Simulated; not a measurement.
## CaBi2O4 — ¹⁷O NMR of the central transition

Cell: a Materials Project structure (computed, not necessarily an observed phase), ions relaxed with PBE at fixed cell.

```cif
data_CaBi2O4
_symmetry_space_group_name_H-M 'C2/m'
_symmetry_Int_Tables_number 12
_cell_length_a 14.3006
_cell_length_b 3.5241
_cell_length_c 11.1828
_cell_angle_alpha 90.000
_cell_angle_beta 117.947
_cell_angle_gamma 90.000
loop_
_atom_site_label
_atom_site_type_symbol
_atom_site_symmetry_multiplicity
_atom_site_Wyckoff_symbol
_atom_site_fract_x
_atom_site_fract_y
_atom_site_fract_z
Ca Ca 4 i 0.7486 0.0000 0.2492
Bi3 Bi 4 i 0.3816 0.0000 0.1028
Bi4 Bi 4 i 0.8819 0.0000 0.6005
O7 O 4 i 0.0896 0.0000 0.7602
O8 O 4 i 0.5883 0.0000 0.2620
O11 O 4 i 0.7738 0.0000 0.9055
O12 O 4 i 0.2724 0.0000 0.4049
```

One atom of each set is listed; the run and its k-mesh use a cell of 14 atoms with edges of 7.36, 7.36, 11.18 Å.

Computed with an electronic-structure code: DFT, PBE, plane waves and PAW, scalar-relativistic, 420 eV cutoff, Γ-centred 6×6×2 k-points, Fermi–Dirac smearing 0.02 eV.

¹⁷O has I = 5/2 and Q = -25.58 mb (Pyykkö 2018); at 9.4 T its Larmor frequency is ν₀ = 54.3 MHz. Only the quadrupole interaction is simulated: positions count from each site's isotropic chemical shift, and J coupling is left out, as are shift anisotropy and dipolar coupling, which fast spinning averages.

Task: What does the ¹⁷O spectrum (fast magic-angle spinning) show for each site?

Result: 

| site | first shell | C_Q (MHz) | η | P_Q (MHz) | δ_QIS (ppm) | breadth (kHz) |
| --- | --- | --- | --- | --- | --- | --- |
| O7 | 3 Bi at 2.24–2.65 Å, 1 Ca at 2.36 Å | 3.63 | 0.76 | 3.96 | -31.9 | 3.96 |
| O8 | 3 Bi at 2.24–2.64 Å, 1 Ca at 2.36 Å | 3.62 | 0.75 | 3.95 | -31.8 | 3.94 |
| O11 | 3 Bi at 2.18–2.68 Å, 2 Ca at 2.38 Å | -3.48 | 0.09 | 3.49 | -24.8 | 2.96 |
| O12 | 3 Bi at 2.18–2.67 Å, 2 Ca at 2.39 Å | -3.50 | 0.08 | 3.50 | -25.0 | 2.98 |

δ_QIS = −(ν_Q²/30ν₀²)[I(I+1) − 3/4](1 + η²/3) × 10⁶ ppm with ν_Q = 3|C_Q|/[2I(2I−1)]; it falls as 1/B₀² in ppm, and the breadth as 1/B₀ in kHz.

At O11 and O12 V_zz points along its shortest bond, to Bi (within 10°) in each case.

Without spin–orbit coupling the gradients at and beside Bi can be off by some per cent, at some sites by more.

The run behind this (14 atoms in its input) took 9.1 min of wall time on one thread of Arm Neoverse N1. Command: `dft run input.yaml --threads 1 --pin off --max-ram 3072MiB --backend cpu --events-out ev --progress --plain --runs-dir out`. The host was shared, and the program was a development build.
